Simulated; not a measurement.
Theory: DFT r2SCAN, scalar-relativistic, plane waves, PAW.

Structure of SrC₂:

```xyz
6
Lattice="3.5211 -2.2256 -0.0028 3.5211 2.2256 -0.0028 -2.2795 0.0000 7.3746" Properties=species:S:1:pos:R:3 pbc="T T T"
Sr    2.9512   -1.4268    1.8408
Sr    1.8114    1.4268    5.5281
C     1.8326    0.6494    0.4129
C     4.0698    0.6494    3.2688
C     2.9301   -0.6494    6.9561
C     0.6928   -0.6494    4.1002
```

Cutoff 500 eV; k points 6×6×4 on the computed 6-atom cell (Γ-centred); Gaussian smearing, width 0.02 eV; no spin polarisation.

Levels along Γ–C | C2–Y2–Γ–M2–D | D2–A–Γ | L2–Γ–V2, in eV from a zero inside the gap, sorted by energy at each point. Points in fractions of the primitive reciprocal vectors: Γ (0.000 0.000 0.000), C (-0.359 0.359 0.000), C2 (-0.641 -0.359 0.000), Y2 (-0.500 -0.500 0.000), M2 (-0.500 -0.500 0.500), D (-0.670 -0.330 0.500), D2 (-0.330 0.330 0.500), A (0.000 0.000 0.500), L2 (-0.500 0.000 0.500), V2 (-0.500 0.000 0.000).
```
point k (1/Å, with 2π) band 15  band 16  band 17  band 18  band 19  band 20  band 21
    Γ             0.000    -2.19    -2.05    -1.65    -1.54     2.54     3.44     3.61
    -             0.145    -2.11    -2.02    -1.69    -1.48     2.71     3.45     3.56
    -             0.290    -2.22    -1.80    -1.75    -1.37     3.15     3.49     3.50
    -             0.435    -2.33    -1.96    -1.55    -1.28     3.47     3.50     3.79
    -             0.580    -2.41    -2.14    -1.46    -1.26     3.51     3.62     4.30
    -             0.725    -2.44    -2.31    -1.44    -1.27     3.57     3.86     4.41
    -             0.870    -2.51    -2.39    -1.47    -1.32     3.35     4.16     4.17
    C             1.015    -2.61    -2.35    -1.51    -1.39     2.59     4.34     4.51
   C2             1.015    -2.61    -2.35    -1.51    -1.39     2.59     4.34     4.51
    -             1.071    -2.56    -2.33    -1.54    -1.43     2.29     4.46     4.63
    -             1.128    -2.51    -2.31    -1.58    -1.46     2.00     4.59     4.74
    -             1.185    -2.45    -2.28    -1.63    -1.50     1.76     4.72     4.81
    -             1.242    -2.38    -2.26    -1.69    -1.53     1.55     4.84     4.85
    -             1.298    -2.30    -2.24    -1.76    -1.55     1.40     4.85     4.95
    -             1.355    -2.24    -2.23    -1.81    -1.57     1.30     4.84     5.03
   Y2             1.412    -2.23    -2.21    -1.84    -1.57     1.27     4.83     5.06
    -             1.545    -2.31    -2.22    -1.76    -1.57     1.40     4.61     4.94
    -             1.679    -2.42    -2.22    -1.64    -1.55     1.75     4.12     4.56
    -             1.812    -2.47    -2.19    -1.56    -1.55     2.27     3.61     4.19
    -             1.945    -2.46    -2.12    -1.60    -1.49     2.89     3.17     3.89
    -             2.079    -2.39    -2.04    -1.65    -1.49     2.83     3.48     3.65
    -             2.212    -2.25    -2.03    -1.66    -1.52     2.61     3.49     3.68
    Γ             2.346    -2.19    -2.05    -1.65    -1.54     2.54     3.44     3.61
    -             2.475    -2.21    -2.07    -1.67    -1.54     2.55     3.53     3.67
    -             2.604    -2.27    -2.12    -1.72    -1.54     2.53     3.73     3.81
    -             2.733    -2.32    -2.19    -1.72    -1.54     2.47     3.58     4.24
    -             2.863    -2.35    -2.25    -1.69    -1.54     2.40     3.32     4.37
    -             2.992    -2.37    -2.31    -1.65    -1.55     2.37     3.04     4.50
    -             3.121    -2.37    -2.35    -1.60    -1.56     2.43     2.77     4.78
   M2             3.250    -2.37    -2.37    -1.57    -1.57     2.56     2.56     5.17
    -             3.319    -2.37    -2.37    -1.57    -1.57     2.60     2.60     5.13
    -             3.388    -2.39    -2.39    -1.55    -1.55     2.70     2.70     5.04
    -             3.456    -2.41    -2.41    -1.53    -1.53     2.87     2.87     4.90
    -             3.525    -2.44    -2.44    -1.50    -1.50     3.10     3.10     4.74
    -             3.593    -2.47    -2.47    -1.47    -1.47     3.35     3.35     4.58
    -             3.662    -2.50    -2.50    -1.44    -1.44     3.57     3.57     4.50
    D             3.731    -2.51    -2.51    -1.42    -1.42     3.68     3.68     4.58
   D2             3.731    -2.51    -2.51    -1.42    -1.42     3.68     3.68     4.58
    -             3.864    -2.48    -2.48    -1.40    -1.40     3.54     3.54     5.09
    -             3.997    -2.39    -2.39    -1.44    -1.44     3.33     3.33     5.33
    -             4.130    -2.28    -2.28    -1.50    -1.50     3.18     3.18     5.03
    -             4.263    -2.17    -2.17    -1.53    -1.53     3.11     3.11     4.53
    -             4.396    -2.09    -2.09    -1.51    -1.51     3.11     3.11     4.09
    -             4.529    -2.04    -2.04    -1.47    -1.47     3.09     3.09     3.88
    A             4.662    -2.03    -2.03    -1.44    -1.44     3.07     3.07     3.84
    -             4.723    -2.10    -1.95    -1.51    -1.40     2.93     3.23     3.81
    -             4.784    -2.17    -1.88    -1.60    -1.39     2.81     3.39     3.74
    -             4.845    -2.22    -1.81    -1.70    -1.41     2.71     3.54     3.66
    -             4.905    -2.26    -1.83    -1.73    -1.44     2.64     3.57     3.62
    -             4.966    -2.26    -1.94    -1.69    -1.49     2.58     3.50     3.62
    -             5.027    -2.21    -2.02    -1.66    -1.53     2.55     3.45     3.61
    Γ             5.088    -2.19    -2.05    -1.65    -1.54     2.54     3.44     3.61
   L2             5.088    -2.32    -2.00    -1.55    -1.38     2.06     4.41     4.77
    -             5.214    -2.33    -2.03    -1.49    -1.39     2.13     4.38     4.59
    -             5.340    -2.31    -2.08    -1.44    -1.38     2.34     4.16     4.33
    -             5.467    -2.23    -2.12    -1.51    -1.33     2.64     3.75     4.18
    -             5.593    -2.19    -2.07    -1.62    -1.36     2.88     3.42     4.02
    -             5.719    -2.16    -2.00    -1.71    -1.43     2.80     3.42     3.79
    -             5.845    -2.12    -2.07    -1.68    -1.50     2.61     3.47     3.62
    Γ             5.971    -2.19    -2.05    -1.65    -1.54     2.54     3.44     3.61
    -             6.092    -2.12    -2.07    -1.68    -1.50     2.64     3.44     3.62
    -             6.213    -2.15    -1.97    -1.73    -1.43     2.92     3.35     3.76
    -             6.334    -2.22    -1.94    -1.69    -1.37     3.15     3.33     3.99
    -             6.455    -2.27    -2.02    -1.58    -1.35     2.99     3.65     4.25
    -             6.576    -2.30    -2.09    -1.47    -1.33     2.85     3.71     4.55
    -             6.697    -2.30    -2.15    -1.38    -1.32     2.77     3.68     4.80
   V2             6.818    -2.30    -2.17    -1.34    -1.32     2.74     3.65     4.90
```

Cost: 1 run of about 2.7 core-minutes, on Arm Neoverse V1 (shared hosts).